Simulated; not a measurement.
Input and command of a plane-wave DFT calculation:

```yaml
crystal:
  lattice:
    - [2.0056614335, 1.1579691685, 6.5458783057]
    - [-2.0056614335, 1.1579691685, 6.5458783057]
    - [0.0, -2.3159383371, 6.5458783057]
  atoms:
    - { symbol: Al, position: [0.99975888, 0.99975888, 0.99975888] }
    - { symbol: Ga, position: [0.50012895, 0.50012895, 0.50012895] }
    - { symbol: As, position: [0.0816651974, 0.0816651974, 0.2112023251] }
    - { symbol: As, position: [0.5820898874, 0.5820898874, 0.7116270151] }
basis:
  ecutwfc: 420
kpoints:
  mp_grid: { grid: [12, 12, 12] }
hamiltonian:
  xc: pbesol
scf:
  occupations: { method: gaussian, width: 0.05 }
output:
  forces: true
  stress: true
  eigenvalues: true
```

```bash
dft run input.yaml --threads 1 --pin off --max-ram 2560MiB --backend cpu --events-out ev --progress --plain --runs-dir out
```

Processor: Intel(R) Xeon(R) Processor @ 2.70GHz, 1 thread, on a host shared with other jobs.

Problem. How long does it run, and how much memory does it take?

Solution. About 92 s on 1 thread of Intel(R) Xeon(R) Processor @ 2.70GHz, with other jobs on the host, peak memory 1.1 GiB. It solves 28 bands at 476 k points (the mesh reduced by symmetry) with about 1779 plane waves, in 9 SCF iterations.
